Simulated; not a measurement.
What moves the pressure of HfRu?

```xyz
2
Lattice="3.2250 0.0000 0.0000 0.0000 3.2250 0.0000 0.0000 0.0000 3.2250" Properties=species:S:1:pos:R:3 pbc="T T T"
Hf    0.0000    0.0000    0.0000
Ru    1.6125    1.6125    1.6125
```

Atom numbers follow the list: Hf1, Ru2.

The conventional cell has a = 3.225 Å, b = 3.225 Å, c = 3.225 Å, α = 90.00°, β = 90.00°, γ = 90.00°. Hf (atom 1) is surrounded by 8 Ru at 2.79 Å. Ru (atom 2) has 8 Hf at 2.79 Å as nearest neighbours.

The cell is COD entry 1523508, as deposited and not checked against the literature; nothing was relaxed.

Theory: DFT, PBE, all-electron LAPW, scalar-relativistic.

Numerical set-up: a Γ-centred 11×11×11 k mesh, Fermi–Dirac smearing of 0.08 eV, basis error target 0.5 meV/atom, no spin polarisation.

Spin–orbit coupling is off unless a change turns it on.

In this reference run the pressure is 4.4 GPa (positive in compression). Each change below is made alone, on the same k mesh, with fractional coordinates held unless an atom is moved; x, y and z are the Cartesian axes.

**Question.** One change shifts the pressure by -7.4 GPa. Which?
A. atom 1 (Hf) moved by (0.0000, 0.0000, 0.2000) Å
B. equal xy, yz and zx engineering shear strains of +4 %
C. x and y strained by -3 %, z held
D. spin-orbit coupling on
E. functional pbesol
F. volume scaled by 0.97

**Answer.** E. The others give: atom 1 (Hf) moved by (0.0000, 0.0000, 0.2000) Å, +2.6 GPa; spin-orbit coupling on, -0.2 GPa; equal xy, yz and zx engineering shear strains of +4 %, +0.7 GPa; x and y strained by -3 %, z held, +14.7 GPa; volume scaled by 0.97, +6.9 GPa.

Timing: 7 timed runs behind this (inputs of 2 atoms) needed 13 s to 2.7 min of wall time each (median 85 s), on one thread of AMD EPYC 9R45 (Zen 5) or Arm Neoverse V1 (where recorded). Launch command of the longest: `dft run input.yaml --threads 1 --pin off --max-ram 2048MiB --backend cpu --events-out ev --progress --plain --runs-dir out`. Some hosts were shared with other jobs. The program was a development build.
